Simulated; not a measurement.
# Energy landscape near a InGaP$_{2}$ structure

Computed with an electronic-structure code, DFT PBE, scalar-relativistic, plane waves, PAW.

Settings: cutoff 420 eV, Γ-centred mesh 12×12×12 on the computed 4-atom cell, Gaussian smearing of 0.05 eV; no spin polarisation.

Reference cell:

```yaml
crystal:
  lattice:
    - [2.02737, 1.17050, 6.63434]
    - [-2.02737, 1.17050, 6.63434]
    - [0.00000, -2.34101, 6.63434]
  atoms:
    - { symbol: In, position: [0.50025, 0.50025, 0.50025] }
    - { symbol: Ga, position: [0.00022, 0.00022, 0.00022] }
    - { symbol: P, position: [0.11958, 0.11958, 0.11957] }
    - { symbol: P, position: [0.62996, 0.62996, 0.62996] }
```

Each variant moves atoms of this cell by the vectors given, if any (Å), and then applies a symmetric strain (tensor components, Cartesian axes). The reference cell isn't relaxed at this level. Energies are per atom at zero smearing, counted from the lowest variant. Pressure is positive in compression.

1. strain (xx yy zz yz xz xy, %) -1.94 -2.43 -2.22 0.13 -0.50 -0.31; moves: In1 (-0.055, 0.017, -0.107); Ga2 (-0.150, 0.049, -0.068); P3 (0.092, -0.060, 0.139); P4 (0.114, -0.006, 0.036)
2. strain (xx yy zz yz xz xy, %) 4.71 4.71 -1.29 0.00 0.00 0.00; moves: In1 (0.000, 0.000, -0.245); Ga2 (0.000, 0.000, 0.009); P3 (0.000, 0.000, 0.087); P4 (0.000, 0.000, 0.150)
3. no strain; moves: P3 (-0.097, -0.081, 0.186)

Order the variants by energy, lowest first.

3 (0.0 meV/atom), 2 (52.4 meV/atom), 1 (185.0 meV/atom).

Order them by pressure, highest first.

1 (8.69 GPa), 3 (1.24 GPa), 2 (-3.55 GPa).

Time and hardware: 3 timed runs behind this (PBE single point; inputs of 4 atoms) took 17 to 72 s of wall time each, on one thread (processor not recorded). Launch command: `dft run input.yaml --threads 1 --pin off --max-ram 1331MiB --backend cpu --events-out ev --progress --plain --runs-dir out`. The program was a development build.
